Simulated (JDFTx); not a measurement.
The system is TiS2.

```xyz
3
Lattice="3.4120 0.0000 0.0000 -1.7060 2.9549 0.0000 0.0000 0.0000 5.6950" Properties=species:S:1:pos:R:3 pbc="T T T"
Ti    0.0000    0.0000    0.0000
S     1.7060    0.9850    4.2713
S     0.0000    1.9699    1.4238
```

- Program: JDFTx 1.7.0 (patched build)
- Task: single point
- Functional: PBE
- Potentials or basis: PseudoDojo-SR-PBE-0.5-standard with smoothed tails
- Cutoff: 1143 eV
- Density cutoff: 9143 eV
- k mesh: 9 × 9 × 5
- Occupations: fermi-dirac, width 0.05 eV
- Spin: no spin polarisation

On this cell: pressure 0.4 GPa; largest force 0.134 eV/Å; band gap on the k mesh none (metal or under the smearing width).

The same run follows on a disturbed copy (atoms moved at random, drawn with an rms of 0.05 Å):

```xyz
3
Lattice="3.4120 0.0000 0.0000 -1.7060 2.9549 0.0000 0.0000 0.0000 5.6950" Properties=species:S:1:pos:R:3 pbc="T T T"
Ti    0.0654   -0.0081   -0.0013
S     1.7165    0.9829    4.2682
S     0.0343    1.9488    1.4553
```

What changes?

The energy (extrapolated to zero smearing) moves by +4.3 meV/atom; pressure -0.5 GPa; largest force 0.455 eV/Å; band gap on the k mesh none (metal or under the smearing width).

Forces in eV/Å, atoms in the order of the input:
```
Ti  -0.063 -0.008  0.216
S    0.113 -0.047  0.232
S   -0.050  0.055 -0.448
```

Stress tensor (GPa, compression positive):
```
-0.70  0.19 -0.62
 0.19 -0.52  0.38
-0.62  0.38 -0.42
```

Of two timed runs behind this (PBE single point; inputs of 3 atoms), the shorter needed 6 min of wall time and the longer 24 min, on one thread of Arm Neoverse V1. Launch command: `jdftx -c 1 -i TiS2.in -o TiS2.out`. The hosts were shared, so the times are rough.
